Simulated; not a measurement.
# How far is PAW off for CaSi?

```
Ca Si
1.0
     2.27748   -5.34567    0.00000
     2.27748    5.34567    0.00000
     0.00000    0.00000    3.90540
Ca Si
2 2
Direct
  0.13851 0.86149 0.75000
  0.86149 0.13851 0.25000
  0.43155 0.56845 0.75000
  0.56845 0.43155 0.25000
```

Atom numbers follow the list: Ca1, Ca2, Si3, Si4.

Structure from Materials Project entry mp-1563 (possibly hypothetical), not relaxed further.

All numbers are computed: DFT, PBEsol, PAW with the program's default frozen-core files, scalar-relativistic; DFT, PBEsol, all-electron PAW with datasets made for the crystal, scalar-relativistic; DFT, PBEsol, all-electron LAPW, scalar-relativistic.

For PAW: a Γ-centred 9×9×9 k mesh, Fermi–Dirac smearing of 0.05 eV, cutoff 420 eV, no spin polarisation; the PAW files were made with PBE, and the program remakes their frozen cores for this functional. The crystal-made all-electron datasets (AE datasets) take a cutoff of 220 eV at this cell. LAPW targets a basis error of 1 meV/atom. The runs share mesh, smearing and spin set-up. Plane-wave (PAW) pressures include the program's estimate of the Pulay term.

Stress and pressure are positive in compression.

In a metal, gradients converge slowly with the k mesh: the values move by tens of per cent from one mesh to another, at times in sign, so only the comparison on one mesh counts.

Levels count from the Fermi level.

```json
{"quantity": "pressure (GPa)", "PAW": "-1.66", "AE datasets": "-1.68", "LAPW": "-1.67"}
{"quantity": "stress xx (GPa)", "PAW": "-2.22", "AE datasets": "-2.23", "LAPW": "-2.23"}
{"quantity": "stress yy (GPa)", "PAW": "-0.99", "AE datasets": "-1.01", "LAPW": "-1.00"}
{"quantity": "stress zz (GPa)", "PAW": "-1.78", "AE datasets": "-1.79", "LAPW": "-1.79"}
{"quantity": "force on Ca1, y (eV/Å)", "PAW": "-0.024", "AE datasets": "-0.023", "LAPW": "-0.023"}
{"quantity": "force on Si3, y (eV/Å)", "PAW": "0.085", "AE datasets": "0.084", "LAPW": "0.084"}
{"quantity": "highest filled level at Γ (eV)", "PAW": "-0.330", "AE datasets": "-0.328", "LAPW": "-0.328"}
{"quantity": "lowest empty level at Γ (eV)", "PAW": "0.793", "AE datasets": "0.794", "LAPW": "0.794"}
{"quantity": "highest filled level at C0 (eV)", "PAW": "-1.113", "AE datasets": "-1.115", "LAPW": "-1.115"}
{"quantity": "lowest empty level at C0 (eV)", "PAW": "1.007", "AE datasets": "1.012", "LAPW": "1.012"}
{"quantity": "highest filled level at Y (eV)", "PAW": "-0.182", "AE datasets": "-0.181", "LAPW": "-0.181"}
{"quantity": "lowest empty level at Y (eV)", "PAW": "0.010", "AE datasets": "0.013", "LAPW": "0.013"}
{"quantity": "field gradient Vzz at Ca1 (10²¹ V/m²)", "PAW": "-0.75", "AE datasets": "-0.75", "LAPW": "–"}
```

PAW's pressure differs from the LAPW value by about 0.01 GPa or less. Datasets made for the crystal and LAPW share parts of one code, so their agreement isn't an independent check.

Run times: 3 timed runs behind this (inputs of 4 atoms) needed 37 to 63 s of wall time each, on one thread (processor not recorded). The program was a development build.
